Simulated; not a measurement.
## Na$_{2}$S: trigonal deformation path

Method: DFT PBE, scalar-relativistic, plane waves, PAW. Settings: plane waves to 420 eV, k-mesh 8×8×8 (Γ-centred), Gaussian smearing 0.05 eV. No spin polarisation. Energies are free energies at this smearing, counted from the undisturbed cell; pressure is positive in compression.

The starting cell (as given, not relaxed at this level; it stands at 0.6 GPa):

```
CELL_PARAMETERS angstrom
0.00000 3.26300 3.26300
3.26300 0.00000 3.26300
3.26300 3.26300 0.00000
ATOMIC_POSITIONS crystal
Na 0.25000 0.25000 0.25000
Na 0.75000 0.75000 0.75000
S 0.00000 0.00000 0.00000
```

At fixed volume and fractional coordinates, lengths along (0.577, 0.577, 0.577) are scaled against those across it; ρ is that ratio over its starting value.

```tsv
ρ	ΔE (meV/atom)	pressure (GPa)	gap on the mesh (eV)
0.500	2826.6	39.6	0.18
0.600	?	?	1.21
0.710	395.7	7.5	1.81
0.850	67.4	1.8	2.24
0.930	?	0.8	?
1.000	0.0	0.6	2.51
1.080	11.1	0.8	2.41
1.200	?	1.6	?
1.410	174.4	3.5	1.22
1.700	377.3	5.8	0.00
2.000	570.5	6.9	0.00
```

Where the gap reads zero the k-mesh, chosen for the insulator, is on the coarse side.

Question: Give the withheld values.

Answer: ΔE (meV/atom) at ρ = 0.600: 1157.9; pressure (GPa) at ρ = 0.600: 19.1; ΔE (meV/atom) at ρ = 0.930: 11.8; gap on the mesh (eV) at ρ = 0.930: 2.40; ΔE (meV/atom) at ρ = 1.200: 55.7; gap on the mesh (eV) at ρ = 1.200: 2.11.

Cost: 11 runs of about 0.37 core-minutes in all, on Oxide Virtual Turin-like Processor (Zen 5) (shared hosts).